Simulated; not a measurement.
# CuPd (Skaergaardite) (Pm-3m): single point with PBE0

Aim: the single point of CuPd (Skaergaardite) with PBE0.

Program: an electronic-structure code. These are calculated values, not measurements. Logs are shortened: lines on timing, memory, paths and dates and some standing lists are left out, and cuts for length are marked.

### Step 1. Starting point

It takes space group Pm-3m (No. 221, cubic). Conventional cell: a = 2.988 Å, b = 2.988 Å, c = 2.988 Å, α = 90.00°, β = 90.00°, γ = 90.00°. Pd (site symmetry m-3m) is surrounded by 8 Cu at 2.59 Å. Cu (site symmetry m-3m) has 8 Pd at 2.59 Å as nearest neighbours.

### Step 2. Single point, PBE0, spin-orbit coupling, no magnetisation

input.yaml reads:

```yaml
crystal:
  lattice:
    - [2.988, 0.0, 0.0]
    - [0.0, 2.988, 0.0]
    - [0.0, 0.0, 2.988]
  atoms:
    - { symbol: Pd, position: [0.5, 0.5, 0.5] }
    - { symbol: Cu, position: [0.0, 0.0, 0.0] }
hamiltonian:
  xc: pbe0
  pseudopotentials: { kind: paw_fr }
magnetization:
  noncollinear: true
  spin_orbit: true
kpoints:
  mp_grid: { grid: [4, 4, 4] }
scf:
  occupations: { method: fermi_dirac, width: 0.05 }
output:
  forces: true
  stress: true
  eigenvalues: true
```

Potentials or basis: built-in PAW.

On the command line:

```bash
$ dft run input.yaml --threads 2 --pin off --max-ram 5632MiB --backend cpu --events-out ev --progress --plain --runs-dir out
```

Standard output:

```text
Warning: output.stress: scf.convergence.dr2_threshold = 1e-7 eV (the SCF's general default) is looser than the 2e-10 eV advised for a printed stress (1e-10 eV for each atom of the cell: 2). What an SCF threshold leaves in a stress goes as its square root, and in the free energy as the threshold itself, and one threshold admits the most on a small cell: of the crystals measured, under no hybrid functional and no lock of the moments, on runs that ended without the residual-converged pass, on stresses that held no estimate of that error, the worst erred by over 100 MPa in a component at 1e-7 eV an atom and by under 5 at 1e-10. Set scf.convergence.dr2_threshold to 2e-10 eV or tighter. The threshold is an SCF's pass mark: one that does not reach it within its budget of iterations ends unconverged, or closes short of it on a stop that the run arms, and scf.convergence.dr2_threshold's page says what that costs each kind of run
Warning: output.stress: scf.exx.energy_threshold = 1e-6 eV is looser than the 2e-8 eV advised for a stress under a hybrid functional (1e-8 eV for each atom of the cell: 2). Every SCF of the exchange loop can meet its threshold on dr2 while the loop round them stops early: no threshold on dr2 bounds what that leaves in the stress. Set scf.exx.energy_threshold to 2e-8 eV or tighter. The threshold is the loop's pass mark: a loop that does not reach it within its budget of cycles ends unconverged, and scf.exx.energy_threshold's page has the law
Warning: RAYON_NUM_THREADS=2 ignored (pool sized by the plan → 2); use --threads N
Engine: dft, x86_64-unknown-linux-gnu
Pseudopotentials: kind: paw_fr
Pseudopotential: Pd, paw_fr, valence charge 18, recommended cutoff 420 eV (normal), Pd.paw#standard-fr
Pseudopotential: Cu, paw_fr, valence charge 19, recommended cutoff 420 eV (normal), Cu.paw#standard-fr
Functional definition: PBE0
  parameter a = 0.25
  parameter kappa = 0.804
  parameter beta = 0.06672455060314922
  exchange = (1 - a)*pbe_x(kappa = kappa, mu = beta*pi^2/3) + a*exact_x
  correlation = pbe_c(beta = beta)
non-collinear run that drives no moment, with spin-orbit: no starting moment large enough to seed its density (crystal.atoms[].spin), no starting occupations that ask for one, no magnetisation constraint and no magnetic field, so the semilocal B_xc is pinned to zero
Crystal: 2 atoms, lattice volume = 26.677 Å³
Basis set: ecut = 420 eV, 485 PW (Γ), exchange–correlation on 40×40×40 points (8 copies of the dense FFT grid, shifted against one another)
Bands: 46, of which v1, the nominal top of the filled ones, is band 37 counted from 1 (36 counted from 0)
Symmetry: 48 space group operations + 48 with time reversal
Magnetic group: BNS 221.93 (UNI 1595), of the structure as read, at distance tolerance 3.0e-5 Å
k-points: 10 of 64
Projection manifold: j_resolved (fully-relativistic pseudo-atomic orbitals)
Non-local potential: Pd, projectors of the file, l = 0: 2, l = 1: 4, l = 2: 4, l = 3: 2
Non-local potential: Cu, projectors of the file, l = 0: 3, l = 1: 4, l = 2: 6, l = 3: 2
PAW form: soft (Blöchl's): semilocal exchange-correlation on the pseudo side does not see the compensation charge
PAW frozen core: Pd, regenerated for the run's functional, and the local potential with it (the file was generated under x = pbe(κ = 0.804, μ = 0.2195149727645171), c = pbe(β = 0.06672455060314922))
PAW frozen core: Cu, regenerated for the run's functional, and the local potential with it (the file was generated under x = pbe(κ = 0.804, μ = 0.2195149727645171), c = pbe(β = 0.06672455060314922))
PAW one-centre angular grid: Pd, 590 points (default); XC on 64 Gauss nodes
[... 78 lines left out ...]
  site 1: m = (+0.0000, +0.0000, +0.0000) μB, |m| = 0.0000 μB  (R = 1.07 Å)
Free energy (F): -13598.102476 eV
Frozen-core exchange: fock
Harris-Foulkes:  -13598.102476 eV  (|F-HF|=3.82e-10)
Internal energy: -13598.094028 eV  (E = F + TS)
E sigma→0 (E₀):  -13598.098252 eV
Entropy (-TS):   -0.008448 eV (-4.224 meV/atom)
Fermi energy:    17.835172 eV
--- Per-component energies (eV) ---
  E_band       = -595.810700
  E_kinetic    = 819.614230
  E_local      = -5930.210859  (includes V_loc(G=0)·N_el)
  E_nonlocal   = 622.879244
  E_hartree    = 2580.469663
  E_xc         = -198.934349
  E_vxc        = -251.742945  (∫ρ·V_xc dr)
  E_exx        = -195.671419  (= α·E_x^exact, valence–valence)
  E_paw        = -5290.607612  (= ΣΔE_a)
  E_vpaw       = -625.946656  (= ΣTr[D̂ρ^β])
  E_aug_tail   = 0.000452  (compensation charges beyond the density's cutoff)
  E_ewald      = -6004.847285
  E_core_change = -0.786093  (= ΣΔE_core)
  E_smearing   = -0.008448  (= −TS)
  E_closure    = -0.000001  (closes the sum)
  Σ components = -13598.102476   (vs F -13598.102476, Δ=1.82e-12)
--- Forces (eV/Å), atoms counted from 1 ---
  atom   1  Pd     0.00000000     0.00000000    -0.00000000
  atom   2  Cu     0.00000000     0.00000000    -0.00000000
  max |Σ_I F_I| component: 2.48e-25 eV/Å
--- Stress (GPa, compression-positive) ---
        3.899611      -0.000000       0.000000
        0.000000       3.899611       0.000000
        0.000000       0.000000       3.899611
  P = ⅓ Tr σ = 3.8996 GPa (38.996 kbar)
--- Band table (eV; the first three rows and the last of 10) ---
  k-point 0: bands = ["-100.0327", "-100.0327", "-71.0264", "-71.0264", "-57.6220", "-57.6220", "-54.9678", "-54.9678", "-54.9678", "-54.9678", "-38.5452", "-38.5452", "-33.9735", "-33.9735", "-33.9735", "-33.9735", "8.7204", "8.7204", "11.5288", "11.5288", "11.5288", "11.5288", "13.6257", "13.6257", "13.6257", "13.6257", "13.8874", "13.8874", "15.1727", "15.1727", "15.1727", "15.1727", "16.2971", "16.2971", "16.2971", "16.2971", "16.6264", "16.6264", "27.7023", "27.7023", "28.2260", "28.2260", "28.2260", "28.2260", "35.3846", "35.3846"]
  k-point 1: bands = ["-100.0326", "-100.0326", "-71.0221", "-71.0221", "-57.6233", "-57.6233", "-54.9714", "-54.9714", "-54.9675", "-54.9675", "-38.5585", "-38.5585", "-34.0128", "-34.0128", "-33.9709", "-33.9709", "10.0156", "10.0156", "12.0265", "12.0265", "12.1368", "12.1368", "13.6762", "13.6762", "13.7750", "13.7750", "14.0879", "14.0879", "14.6766", "14.6766", "15.3369", "15.3369", "15.4893", "15.4893", "15.5310", "15.5310", "16.0960", "16.0960", "23.3968", "23.3968", "30.2127", "30.2127", "30.5642", "30.5642", "34.5064", "34.5064"]
  k-point 2: bands = ["-100.0322", "-100.0322", "-71.0191", "-71.0191", "-57.6245", "-57.6245", "-54.9749", "-54.9749", "-54.9669", "-54.9669", "-38.5735", "-38.5735", "-34.0560", "-34.0560", "-33.9679", "-33.9679", "12.0207", "12.0207", "12.6430", "12.6430", "13.0402", "13.0402", "13.5425", "13.5425", "14.1119", "14.1119", "14.2074", "14.2074", "14.2568", "14.2568", "14.4335", "14.4335", "14.6181", "14.6181", "15.5307", "15.5307", "16.2672", "16.2672", "19.3893", "19.3893", "33.7151", "33.7151", "35.1224", "35.1224", "35.3731", "35.3731"]
  k-point 9: bands = ["-100.0312", "-100.0312", "-71.0046", "-71.0046", "-57.6303", "-57.6303", "-54.9781", "-54.9781", "-54.9781", "-54.9781", "-38.6248", "-38.6248", "-34.0831", "-34.0831", "-34.0831", "-34.0831", "12.3480", "12.3480", "12.3480", "12.3480", "12.5536", "12.5536", "13.4454", "13.4454", "13.4454", "13.4454", "13.5521", "13.5521", "14.9233", "14.9233", "14.9233", "14.9233", "16.5140", "16.5140", "16.5140", "16.5140", "25.7175", "25.7175", "26.5666", "26.5666", "27.0487", "27.0487", "27.0487", "27.0487", "28.4450", "28.4450"]
```

Run time: 93 s. Hardware: 2 threads of Intel Xeon at 2.70GHz, shared host; peak memory 0.87 GiB.

What came out:

- Free energy: -13598.1025 eV
- Pressure: 3.9 GPa
- Band gap on the k mesh: none (metal or under the smearing width)

Caveat: the k mesh is coarse (spacing up to 0.53 Å⁻¹), so the values aren't converged, least of all with exact exchange; the pressure holds a Pulay correction of +0.4 GPa for the finite cutoff; the PAW data sets come from PBE, with cores solved anew for the run's functional, which leaves a small shift of forces and pressure; the thresholds are loose for stress.
